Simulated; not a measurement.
**LaPt2**

```
La Pt
1.0
     0.00000    3.88700    3.88700
     3.88700    0.00000    3.88700
     3.88700    3.88700    0.00000
La Pt
2 4
Cartesian
  3.8870 3.8870 3.8870
  5.8305 5.8305 5.8305
  0.9718 0.9718 0.9718
  0.9718 2.9152 2.9152
  2.9152 2.9152 0.9718
  2.9152 0.9718 2.9152
```

Atoms are numbered in the order listed.

The geometry is COD entry 2310886, unchecked; take it as a test cell.

No spin–orbit coupling, which matters for the heavy atoms here.

Levels of theory: DFT, PBE, all-electron LAPW, scalar-relativistic; DFT, PBE, PAW with the program's default frozen-core files, scalar-relativistic.

For LAPW: a Γ-centred 8×8×8 k mesh, Fermi–Dirac smearing of 0.05 eV, basis error target 0.5 meV/atom, no spin polarisation. PAW takes a cutoff of 420 eV at this cell. The runs share mesh, smearing and spin set-up. Values come from LAPW unless marked.

```json
{
 "Pressure at this cell": "5.29 GPa",
 "Band gap": "none at this level of theory (metallic, semimetallic, or a small gap that the functional closes)",
 "Density of states at the Fermi level (0.2 eV bin)": "1.64 states/eV per cell",
 "Löwdin charges (with 0.54 e of the cell spilling out of the atomic basis, so their sizes and signs hang on that basis)": "La1 -0.16, Pt3 0.22 e",
 "Bader charges (from the PAW run)": "La1 +1.44, Pt3 -0.72 e",
 "Volume per atom": "19.58 Å³"
}
```

Cost: of two timed runs behind this (inputs of 6 atoms), the shorter needed 26 s of wall time and the longer 3.2 min, on 2 threads (processor not recorded). The program was a development build.
